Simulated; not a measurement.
How much do the gradients of Sr₂GaCuSO₃ depend on the method?

Cell: a Materials Project structure (computed, not necessarily an observed phase), taken as it stands.

Space group P4/nmm:1 (No. 129); a = 3.9032, c = 15.8384 Å.

| site | Wyckoff | site symmetry | x | y | z |
| --- | --- | --- | --- | --- | --- |
| Sr1 | 2c | 4mm | 0.5000 | 0.0000 | 0.8167 |
| Sr3 | 2c | 4mm | 0.0000 | 0.5000 | 0.4132 |
| Ga | 2c | 4mm | 0.0000 | 0.5000 | 0.6888 |
| Cu | 2a | -4m2 | 0.5000 | 0.5000 | 0.0000 |
| S | 2c | 4mm | 0.0000 | 0.5000 | 0.9103 |
| O11 | 2c | 4mm | 0.0000 | 0.5000 | 0.5689 |
| O13 | 4f | 2mm. | 0.5000 | 0.5000 | 0.7128 |

One atom of each set is listed.

First run. All values are calculated (DFT, PBE, plane waves and PAW, scalar-relativistic, 420 eV cutoff, Γ-centred 6×6×2 k-points, Fermi–Dirac smearing 0.02 eV), not measured.

```csv
site,V_zz (10²¹ V/m²),η
Sr1,-1.95,0.00
Sr3,-4.26,0.00
Ga,1.56,0.00
Cu,0.11,0.00
S,1.70,0.00
O11,4.44,0.00
O13,9.04,0.47
```

Second run. The same atoms and settings, except that the functional is r2SCAN and the cutoff is 500 eV.

(1) Given the first result, estimate the second.

## Answers

(1) 

| site | V_zz | η | change of V_zz |
| --- | --- | --- | --- |
| Sr1 | -1.75 | 0.00 | +0.20 |
| Sr3 | -4.49 | 0.00 | -0.23 |
| Ga | 1.62 | 0.00 | +0.06 |
| Cu | 0.076 | 0.00 | -0.04 |
| S | 1.57 | 0.00 | -0.13 |
| O11 | 4.31 | 0.00 | -0.13 |
| O13 | 9.07 | 0.50 | +0.03 |

The largest change of V_zz is on Sr3, from -4.26 to -4.49. In per cent, |V_zz| changes by -10 to +5 on Sr, +4 on Ga, -7 on S, -3 to 0 on O (all sites that start above 0.5).

Without spin–orbit coupling (the program notes it for Sr) the gradients can shift by some per cent, and by up to a factor of two, as the program warns.
For the first run: With a gap of 0.5 eV on this mesh, small gradients can still move by 0.1 × 10²¹ V/m² or more as the k-mesh gets denser.
For the second run: The largest force is 0.4 eV/Å, so the atoms aren't at the calculated equilibrium and relaxing them would move these values. With a gap of 1.0 eV on this mesh, small gradients can still move by 0.1 × 10²¹ V/m² or more as the k-mesh gets denser.

Of two timed runs behind this (inputs of 16 atoms), the shorter took 45 s of wall time and the longer 92 s, on one thread of Arm Neoverse V2. Launch command: `dft run input.yaml --threads 1 --pin off --max-ram 2560MiB --backend cpu --events-out ev --progress --plain --runs-dir out`. The hosts were shared, and the program was a development build.
